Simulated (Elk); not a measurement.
# MnPt: eigenvalues along the path

```
CELL_PARAMETERS angstrom
2.95072 0.00000 0.00000
0.00000 2.95072 0.00000
0.00000 0.00000 3.45371
ATOMIC_POSITIONS crystal
Mn 0.00000 0.00000 0.00000
Pt 0.50000 0.50000 0.50000
```

Atom numbers follow the list: Mn1, Pt2.

Structure from Materials Project entry mp-1670 (possibly hypothetical), not relaxed further.

Runs of this kind can end on a higher state of the open shell or of the magnetic order, so this needn't be the ground state of the method.

No spin–orbit coupling, which matters for the heavy atoms here.

The calculation used DFT, PBE, all-electron APW+lo, Dirac cores, scalar-relativistic bands (Elk 11.2.3 with local patches).

Numerical set-up: a Γ-centred 11×11×10 k mesh, Fermi–Dirac smearing of 0.0816 eV, R·Kmax = 8 on the mean sphere radius, lmax = 10, spin-polarised from start moments Mn1 up, Pt2 up, ending with a cell moment of 4.41 μB; no run of a second program bears this one out, and levels, gaps and moments can depend on Elk's basis and start.

Path points, in fractions of the reciprocal vectors: Γ (0.000, 0.000, 0.000), X (0.000, 0.500, 0.000), M (0.500, 0.500, 0.000), Z (0.000, 0.000, 0.500), R (0.000, 0.500, 0.500), A (0.500, 0.500, 0.500). Levels in eV from the Fermi level, spin up; bands 15 to 31, counted from the lowest band of the run. The gap is zero.

```
# k(1/Å) point b15 b16 b17 b18 b19 b20 b21 b22 b23 b24 b25 b26 b27 b28 b29 b30 b31
0.000 Γ -9.29 -5.94 -5.86 -3.47 -3.47 -2.58 -2.30 -1.39 -0.60 -0.35 -0.35 4.25 8.98 8.98 11.68 16.29 16.56
0.089 - -9.25 -5.91 -5.84 -3.47 -3.45 -2.59 -2.30 -1.40 -0.64 -0.42 -0.36 4.37 8.72 9.06 11.71 16.29 16.76
0.177 - -9.14 -5.86 -5.77 -3.50 -3.42 -2.61 -2.28 -1.42 -0.74 -0.63 -0.40 4.71 8.07 9.28 11.76 16.13 17.09
0.266 - -8.96 -5.77 -5.65 -3.54 -3.35 -2.65 -2.26 -1.45 -0.93 -0.90 -0.47 5.21 7.21 9.66 11.77 15.85 17.24
0.355 - -8.71 -5.66 -5.49 -3.59 -3.27 -2.69 -2.25 -1.48 -1.26 -1.10 -0.57 5.82 6.27 10.15 11.74 15.50 17.38
0.444 - -8.40 -5.53 -5.30 -3.65 -3.16 -2.74 -2.28 -1.60 -1.46 -1.32 -0.69 5.31 6.51 10.75 11.70 15.11 17.41
0.532 - -8.04 -5.37 -5.09 -3.71 -3.04 -2.78 -2.37 -1.91 -1.55 -1.40 -0.83 4.36 7.27 11.42 11.65 14.73 17.24
0.621 - -7.64 -5.20 -4.88 -3.77 -2.89 -2.82 -2.50 -2.19 -1.77 -1.28 -0.99 3.46 8.06 11.60 12.16 14.38 16.82
0.710 - -7.23 -5.02 -4.70 -3.83 -2.86 -2.73 -2.67 -2.43 -1.96 -1.17 -1.12 2.63 8.88 11.57 12.96 14.06 16.19
0.799 - -6.82 -4.84 -4.54 -3.88 -2.89 -2.86 -2.62 -2.55 -2.12 -1.36 -0.93 1.88 9.70 11.56 13.78 13.80 15.45
0.887 - -6.47 -4.69 -4.43 -3.91 -3.04 -2.91 -2.77 -2.36 -2.25 -1.55 -0.70 1.24 10.51 11.58 13.60 14.62 14.68
0.976 - -6.21 -4.60 -4.35 -3.93 -3.19 -2.92 -2.85 -2.33 -2.17 -1.76 -0.47 0.75 11.22 11.60 13.47 13.99 15.39
1.065 X -6.11 -4.57 -4.31 -3.94 -3.24 -2.92 -2.87 -2.35 -1.99 -1.93 -0.33 0.52 11.57 11.62 13.43 13.65 15.42
1.153 - -6.08 -4.60 -4.32 -3.98 -3.37 -2.99 -2.75 -2.32 -1.89 -1.88 -0.32 0.53 11.61 11.62 13.23 13.63 15.07
1.242 - -5.99 -4.69 -4.33 -4.07 -3.49 -3.24 -2.48 -2.23 -1.76 -1.65 -0.28 0.54 11.64 11.74 12.68 13.56 14.36
1.331 - -5.86 -4.86 -4.30 -4.21 -3.53 -3.49 -2.20 -2.09 -1.58 -1.38 -0.21 0.57 11.65 11.90 11.94 13.45 13.56
1.420 - -5.73 -5.09 -4.37 -4.20 -3.83 -3.37 -1.96 -1.92 -1.37 -1.13 -0.12 0.60 11.00 11.62 12.23 12.80 13.29
1.508 - -5.65 -5.34 -4.53 -4.12 -3.96 -3.16 -1.76 -1.73 -1.14 -0.89 0.00 0.63 10.06 11.38 12.28 12.57 13.11
1.597 - -5.63 -5.58 -4.69 -4.38 -3.59 -2.89 -1.60 -1.53 -0.91 -0.68 0.12 0.66 9.12 10.79 12.14 12.91 12.96
1.686 - -5.80 -5.65 -4.82 -4.61 -3.11 -2.57 -1.47 -1.35 -0.69 -0.50 0.23 0.69 8.20 10.13 12.16 12.69 13.39
1.774 - -5.99 -5.69 -4.94 -4.80 -2.54 -2.24 -1.39 -1.18 -0.49 -0.35 0.31 0.70 7.34 9.51 12.22 12.48 13.33
1.863 - -6.15 -5.73 -5.04 -4.96 -1.93 -1.91 -1.32 -1.04 -0.33 -0.24 0.35 0.67 6.55 8.98 12.28 12.30 12.95
1.952 - -6.26 -5.77 -5.11 -5.07 -1.62 -1.33 -1.28 -0.94 -0.20 -0.16 0.36 0.58 5.91 8.58 12.15 12.33 12.65
2.041 - -6.33 -5.79 -5.15 -5.14 -1.41 -1.25 -0.90 -0.80 -0.11 -0.11 0.34 0.43 5.48 8.34 12.06 12.37 12.45
2.129 M -6.35 -5.80 -5.16 -5.16 -1.33 -1.25 -0.86 -0.57 -0.09 -0.09 0.32 0.32 5.32 8.25 12.03 12.38 12.38
2.218 - -6.33 -5.79 -5.15 -5.14 -1.41 -1.25 -0.89 -0.76 -0.13 -0.09 0.14 0.60 5.47 8.34 12.06 12.38 12.44
2.307 - -6.26 -5.77 -5.11 -5.06 -1.69 -1.31 -1.01 -0.96 -0.33 -0.26 -0.10 1.13 5.80 8.62 12.11 12.37 12.63
2.395 - -6.18 -5.72 -5.05 -4.95 -2.11 -1.41 -1.16 -1.10 -0.87 -0.44 -0.11 1.73 6.14 9.14 12.09 12.37 12.93
2.484 - -6.10 -5.65 -4.97 -4.78 -2.56 -1.68 -1.51 -1.28 -1.08 -0.68 -0.13 2.35 6.38 9.86 11.85 12.44 13.34
2.572 - -6.10 -5.53 -4.86 -4.56 -3.01 -2.24 -1.71 -1.40 -1.17 -0.95 -0.15 2.99 6.53 10.63 11.38 12.65 13.85
2.661 - -6.22 -5.36 -4.74 -4.30 -3.44 -2.71 -1.88 -1.52 -1.25 -1.24 -0.17 3.64 6.64 10.76 11.20 13.20 14.44
2.749 - -6.45 -5.20 -4.60 -4.00 -3.85 -3.03 -2.00 -1.63 -1.55 -1.31 -0.19 4.30 6.73 10.07 11.48 14.10 15.09
2.838 - -6.79 -5.10 -4.46 -4.22 -3.67 -3.18 -2.04 -1.85 -1.75 -1.37 -0.21 4.95 6.83 9.34 11.62 15.15 15.77
2.927 - -7.19 -5.10 -4.55 -4.30 -3.32 -3.18 -2.11 -1.99 -1.86 -1.42 -0.24 5.59 6.95 8.60 11.70 16.19 16.44
3.015 - -7.61 -5.18 -4.85 -4.14 -3.09 -2.98 -2.31 -1.96 -1.84 -1.46 -0.26 6.22 7.11 7.86 11.76 17.01 17.06
3.104 - -8.02 -5.32 -5.12 -3.99 -2.96 -2.87 -2.24 -2.05 -1.63 -1.49 -0.28 6.82 7.13 7.32 11.81 17.35 17.66
3.192 - -8.39 -5.47 -5.34 -3.85 -3.00 -2.84 -2.12 -1.89 -1.50 -1.39 -0.30 6.43 7.38 7.58 11.84 17.36 17.81
3.281 - -8.70 -5.62 -5.53 -3.72 -3.15 -2.74 -2.19 -1.48 -1.47 -1.14 -0.31 5.77 7.90 7.90 11.86 17.13 17.52
3.369 - -8.96 -5.75 -5.67 -3.61 -3.28 -2.66 -2.23 -1.45 -1.05 -0.92 -0.32 5.19 8.25 8.34 11.84 16.82 17.28
3.458 - -9.14 -5.85 -5.77 -3.53 -3.38 -2.62 -2.27 -1.42 -0.74 -0.69 -0.33 4.70 8.59 8.68 11.78 16.55 17.07
3.547 - -9.25 -5.91 -5.84 -3.48 -3.44 -2.59 -2.29 -1.40 -0.64 -0.44 -0.34 4.37 8.87 8.90 11.71 16.36 16.69
3.635 Γ -9.29 -5.94 -5.86 -3.47 -3.47 -2.58 -2.30 -1.39 -0.60 -0.35 -0.35 4.25 8.98 8.98 11.68 16.29 16.56
3.718 - -9.26 -5.92 -5.85 -3.46 -3.46 -2.58 -2.32 -1.39 -0.61 -0.38 -0.38 4.08 9.05 9.05 11.89 16.05 16.54
3.800 - -9.17 -5.88 -5.81 -3.44 -3.44 -2.55 -2.38 -1.41 -0.64 -0.48 -0.48 3.60 9.25 9.25 12.48 15.67 16.50
3.883 - -9.01 -5.80 -5.75 -3.40 -3.40 -2.50 -2.47 -1.44 -0.70 -0.63 -0.63 2.95 9.59 9.59 13.33 15.30 16.46
3.966 - -8.80 -5.71 -5.66 -3.35 -3.35 -2.59 -2.44 -1.48 -0.82 -0.82 -0.77 2.19 10.03 10.03 14.30 14.96 16.42
4.049 - -8.54 -5.61 -5.56 -3.28 -3.28 -2.73 -2.37 -1.53 -1.04 -1.04 -0.86 1.42 10.57 10.57 14.67 15.20 16.53
4.131 - -8.24 -5.50 -5.44 -3.20 -3.20 -2.89 -2.27 -1.58 -1.28 -1.28 -0.97 0.66 11.18 11.18 14.42 15.60 17.04
4.214 - -7.90 -5.41 -5.31 -3.10 -3.10 -3.06 -2.17 -1.65 -1.52 -1.52 -1.09 -0.05 11.86 11.86 14.21 15.62 17.42
4.297 - -7.56 -5.34 -5.17 -3.22 -2.99 -2.99 -2.05 -1.76 -1.76 -1.70 -1.22 -0.67 12.57 12.57 14.06 15.53 17.27
4.379 - -7.24 -5.31 -5.05 -3.37 -2.86 -2.86 -1.97 -1.97 -1.93 -1.74 -1.35 -1.16 13.31 13.31 13.95 15.43 16.85
4.462 - -7.01 -5.31 -4.96 -3.48 -2.74 -2.74 -2.14 -2.14 -1.81 -1.75 -1.49 -1.48 13.88 14.00 14.00 15.36 16.17
4.545 Z -6.91 -5.32 -4.93 -3.52 -2.68 -2.68 -2.22 -2.22 -1.72 -1.71 -1.66 -1.56 13.86 14.37 14.37 15.33 15.80
4.633 - -6.88 -5.32 -4.91 -3.55 -2.73 -2.66 -2.31 -2.26 -1.67 -1.65 -1.61 -1.49 13.61 13.87 14.43 14.96 15.80
4.722 - -6.79 -5.32 -4.87 -3.62 -2.86 -2.61 -2.50 -2.34 -1.53 -1.51 -1.49 -1.33 12.86 12.94 14.60 14.74 15.82
4.811 - -6.66 -5.35 -4.79 -3.66 -3.02 -2.73 -2.56 -2.42 -1.36 -1.34 -1.31 -1.16 11.74 12.08 14.68 14.87 15.84
4.900 - -6.51 -5.43 -4.63 -3.61 -3.19 -2.97 -2.52 -2.48 -1.17 -1.14 -1.10 -0.99 10.60 11.18 14.66 15.24 15.86
4.988 - -6.37 -5.54 -4.39 -3.47 -3.35 -3.20 -2.52 -2.47 -0.99 -0.94 -0.90 -0.84 9.47 10.30 14.66 15.69 15.88
5.077 - -6.27 -5.69 -4.02 -3.50 -3.41 -3.24 -2.54 -2.43 -0.81 -0.75 -0.72 -0.71 8.37 9.46 14.67 15.89 16.20
5.166 - -6.21 -5.84 -3.64 -3.61 -3.56 -2.94 -2.55 -2.39 -0.65 -0.60 -0.58 -0.58 7.31 8.68 14.68 15.89 16.27
5.254 - -6.19 -5.98 -3.77 -3.75 -3.01 -2.62 -2.55 -2.34 -0.51 -0.51 -0.50 -0.43 6.31 8.00 14.69 15.73 15.89
5.343 - -6.18 -6.10 -3.91 -3.84 -2.57 -2.41 -2.37 -2.15 -0.49 -0.44 -0.40 -0.34 5.40 7.43 14.71 15.27 15.87
5.432 - -6.19 -6.18 -4.01 -3.91 -2.54 -2.35 -1.83 -1.77 -0.55 -0.40 -0.33 -0.32 4.64 6.99 14.72 14.92 15.86
5.521 - -6.25 -6.18 -4.07 -3.95 -2.54 -2.34 -1.53 -1.21 -0.66 -0.43 -0.37 -0.27 4.10 6.72 14.70 14.72 15.84
5.609 R -6.27 -6.18 -4.09 -3.96 -2.53 -2.33 -1.39 -0.87 -0.73 -0.60 -0.36 -0.25 3.90 6.63 14.63 14.73 15.84
5.698 - -6.24 -6.14 -4.11 -3.98 -2.52 -2.32 -1.39 -1.06 -1.00 -0.87 0.09 0.11 3.90 6.62 14.59 14.67 15.60
5.787 - -6.18 -6.01 -4.16 -4.01 -2.48 -2.30 -1.51 -1.46 -1.39 -0.87 0.67 0.68 3.90 6.60 14.47 14.48 14.99
5.876 - -6.07 -5.81 -4.26 -4.07 -2.41 -2.25 -1.94 -1.87 -1.39 -0.87 1.27 1.30 3.90 6.56 14.16 14.18 14.26
5.964 - -5.94 -5.53 -4.38 -4.15 -2.33 -2.32 -2.23 -2.19 -1.39 -0.88 1.90 1.94 3.90 6.51 13.29 13.71 13.95
6.053 - -5.77 -5.20 -4.53 -4.24 -2.68 -2.53 -2.20 -2.11 -1.39 -0.88 2.55 2.61 3.92 6.47 12.39 13.14 13.54
6.142 - -5.58 -4.84 -4.69 -4.35 -2.97 -2.77 -2.05 -2.03 -1.39 -0.88 3.23 3.28 3.97 6.43 11.52 12.47 12.96
6.230 - -5.39 -4.85 -4.47 -4.45 -3.21 -2.97 -1.95 -1.90 -1.39 -0.86 3.93 3.96 4.06 6.42 10.70 11.65 11.75
6.319 - -5.20 -5.00 -4.56 -4.12 -3.40 -3.13 -1.88 -1.74 -1.38 -0.83 4.22 4.63 4.64 6.44 9.95 10.38 10.98
6.408 - -5.13 -5.04 -4.65 -3.81 -3.55 -3.24 -1.83 -1.62 -1.38 -0.76 4.47 5.27 5.37 6.49 9.17 9.29 10.20
6.497 - -5.23 -4.90 -4.73 -3.65 -3.58 -3.32 -1.79 -1.54 -1.36 -0.67 4.86 5.84 6.11 6.58 8.05 8.74 9.42
6.585 - -5.29 -4.82 -4.77 -3.72 -3.44 -3.37 -1.78 -1.50 -1.35 -0.58 5.38 6.26 6.69 6.82 7.06 8.36 8.67
6.674 A -5.31 -4.79 -4.79 -3.74 -3.39 -3.39 -1.78 -1.49 -1.35 -0.55 5.85 6.42 6.42 6.74 7.26 8.22 8.22
6.763 - -5.29 -4.81 -4.78 -3.72 -3.41 -3.40 -1.78 -1.50 -1.35 -0.59 5.31 6.50 6.58 6.88 6.97 8.24 8.74
6.851 - -5.23 -4.86 -4.77 -3.66 -3.47 -3.43 -1.79 -1.53 -1.36 -0.68 4.55 5.90 6.72 7.02 7.38 8.32 9.62
6.940 - -5.13 -4.93 -4.74 -3.59 -3.58 -3.49 -1.82 -1.58 -1.39 -0.82 3.81 5.15 7.08 7.22 7.73 8.45 10.56
7.028 - -5.00 -5.00 -4.71 -3.73 -3.57 -3.50 -1.85 -1.66 -1.43 -0.99 3.13 4.42 7.50 7.54 7.97 8.63 11.54
7.117 - -5.08 -4.83 -4.66 -3.93 -3.68 -3.42 -1.89 -1.75 -1.49 -1.17 2.54 3.72 7.87 8.09 8.18 8.86 12.55
7.206 - -5.15 -4.65 -4.60 -4.18 -3.80 -3.33 -1.93 -1.84 -1.54 -1.35 2.02 3.07 8.30 8.39 8.71 9.13 13.58
7.294 - -5.20 -4.53 -4.49 -4.43 -3.93 -3.27 -1.96 -1.92 -1.62 -1.51 1.56 2.44 8.64 8.80 9.37 9.45 14.61
7.383 - -5.24 -4.81 -4.45 -4.22 -4.08 -3.24 -1.98 -1.97 -1.70 -1.65 1.16 1.86 8.94 9.35 9.81 10.06 15.64
7.471 - -5.27 -5.16 -4.36 -4.23 -4.00 -3.22 -1.98 -1.97 -1.80 -1.77 0.78 1.30 9.31 9.94 10.20 10.76 16.61
7.560 - -5.51 -5.29 -4.38 -4.25 -3.77 -3.21 -1.97 -1.94 -1.92 -1.88 0.42 0.78 9.75 10.58 10.63 11.45 17.42
7.648 - -5.85 -5.30 -4.51 -4.14 -3.54 -3.20 -2.04 -1.97 -1.92 -1.89 0.08 0.28 10.28 11.10 11.25 12.12 17.92
7.737 - -6.16 -5.30 -4.63 -4.02 -3.30 -3.17 -2.17 -2.05 -1.87 -1.84 -0.26 -0.18 10.89 11.59 11.94 12.74 18.00
7.825 - -6.42 -5.30 -4.74 -3.89 -3.10 -3.06 -2.30 -2.11 -1.80 -1.79 -0.61 -0.60 11.59 12.11 12.66 13.30 17.77
7.914 - -6.63 -5.31 -4.82 -3.76 -3.00 -2.82 -2.43 -2.16 -1.75 -1.75 -1.00 -0.92 12.36 12.65 13.39 13.75 17.35
8.003 - -6.79 -5.31 -4.88 -3.65 -2.87 -2.57 -2.56 -2.19 -1.72 -1.70 -1.33 -1.22 13.18 13.19 14.09 14.12 16.63
8.091 - -6.88 -5.32 -4.92 -3.56 -2.74 -2.65 -2.34 -2.22 -1.70 -1.69 -1.58 -1.47 13.65 13.97 14.30 14.82 16.05
8.180 Z -6.91 -5.32 -4.93 -3.52 -2.68 -2.68 -2.22 -2.22 -1.72 -1.71 -1.66 -1.56 13.86 14.37 14.37 15.33 15.80
8.267 - -6.94 -5.31 -4.94 -3.52 -2.74 -2.70 -2.23 -2.21 -1.74 -1.72 -1.52 -1.47 13.64 14.00 14.21 15.14 16.00
8.355 - -7.01 -5.30 -4.96 -3.53 -2.88 -2.71 -2.27 -2.21 -1.74 -1.71 -1.28 -1.19 12.69 13.76 13.86 15.04 16.45
8.442 - -7.11 -5.28 -4.97 -3.54 -3.05 -2.68 -2.32 -2.22 -1.73 -1.69 -1.06 -0.69 11.55 13.49 13.52 15.04 17.01
8.530 - -7.22 -5.29 -4.94 -3.56 -3.22 -2.61 -2.37 -2.25 -1.73 -1.67 -0.83 -0.07 10.37 13.15 13.26 15.12 17.37
8.617 - -7.30 -5.31 -4.87 -3.60 -3.36 -2.52 -2.43 -2.28 -1.73 -1.66 -0.63 0.66 9.20 12.89 12.99 15.27 17.40
8.705 - -7.36 -5.33 -4.78 -3.64 -3.47 -2.48 -2.43 -2.30 -1.74 -1.64 -0.48 1.45 8.06 12.72 12.75 15.47 17.21
8.792 - -7.37 -5.34 -4.67 -3.68 -3.54 -2.53 -2.38 -2.31 -1.76 -1.62 -0.39 2.30 6.96 12.52 12.65 15.71 16.86
8.880 - -7.34 -5.33 -4.58 -3.70 -3.56 -2.58 -2.38 -2.30 -1.78 -1.56 -0.38 3.15 5.98 12.33 12.69 15.87 16.50
8.967 - -7.25 -5.29 -4.52 -3.71 -3.55 -2.61 -2.41 -2.33 -1.82 -1.46 -0.44 3.76 5.35 12.16 12.86 15.62 16.36
9.055 - -7.11 -5.22 -4.48 -3.71 -3.50 -2.63 -2.45 -2.41 -1.87 -1.33 -0.57 3.47 5.74 12.02 13.14 15.15 16.15
9.143 - -6.93 -5.14 -4.46 -3.70 -3.41 -2.63 -2.56 -2.49 -1.92 -1.17 -0.75 2.76 6.67 11.90 13.52 14.68 15.86
9.230 - -6.72 -5.03 -4.45 -3.70 -3.29 -2.72 -2.62 -2.58 -1.97 -0.99 -0.98 2.07 7.74 11.80 13.99 14.27 15.57
9.318 - -6.50 -4.90 -4.42 -3.73 -3.15 -2.90 -2.68 -2.59 -2.02 -1.24 -0.79 1.47 8.85 11.72 13.94 14.52 15.28
9.405 - -6.31 -4.77 -4.37 -3.79 -3.07 -3.03 -2.78 -2.52 -2.05 -1.51 -0.59 0.99 9.96 11.66 13.71 14.84 15.07
9.493 - -6.16 -4.64 -4.33 -3.89 -3.20 -2.95 -2.85 -2.41 -2.05 -1.76 -0.41 0.66 11.00 11.62 13.56 14.09 15.52
9.580 X -6.11 -4.57 -4.31 -3.94 -3.24 -2.92 -2.87 -2.35 -1.99 -1.93 -0.33 0.52 11.57 11.62 13.43 13.65 15.42
```

The Elk run behind this (2 atoms in its input) took 6.8 min on one thread of Arm Neoverse V2. The command was `OMP_NUM_THREADS=1 elk`. The host was shared with other jobs.
